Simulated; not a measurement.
## How far is PAW off for LuN?

```
Lu N
1.0
     0.00000    2.38300    2.38300
     2.38300    0.00000    2.38300
     2.38300    2.38300    0.00000
Lu N
1 1
Direct
  0.00000 0.00000 0.00000
  0.50000 0.50000 0.50000
```

Atoms are numbered in the order listed.

The conventional cell has a = 4.766 Å, b = 4.766 Å, c = 4.766 Å, α = 90.00°, β = 90.00°, γ = 90.00°. Lu (atom 1) is surrounded by 6 N at 2.38 Å. Around N (atom 2) lie 6 Lu at 2.38 Å.

The cell is COD entry 9008670, as deposited and not checked against the literature; nothing was relaxed.

Spin–orbit coupling is left out, though it moves levels of the heavy atoms by tenths of an eV or more.

Levels of theory: DFT, PBE, PAW with the program's default frozen-core files, scalar-relativistic; DFT, PBE, all-electron LAPW, scalar-relativistic.

For PAW: a Γ-centred 9×9×9 k mesh, Fermi–Dirac smearing of 0.03 eV, cutoff 420 eV, no spin polarisation. LAPW targets a basis error of 0.25 meV/atom. The runs share mesh, smearing and spin set-up. Plane-wave (PAW) pressures include the program's estimate of the Pulay term.

Stress and pressure are positive in compression.

Levels count from the Fermi level.

PAW results:

| quantity | PAW |
| --- | --- |
| pressure (GPa) | -0.45 |
| highest filled level at Γ (eV) | -3.245 |
| lowest empty level at Γ (eV) | 0.034 |
| highest filled level at X (eV) | -0.056 |
| lowest empty level at X (eV) | 7.462 |

Problem. What does all-electron LAPW give for the same quantities?

Solution. 
```tsv
quantity	LAPW
pressure (GPa)	-0.42
highest filled level at Γ (eV)	-3.251
lowest empty level at Γ (eV)	0.036
highest filled level at X (eV)	-0.056
lowest empty level at X (eV)	7.460
```

Cost: of two timed runs behind this (inputs of 2 atoms), the shorter took 10 s of wall time and the longer 16 s, on one thread (processor not recorded). The program was a development build.
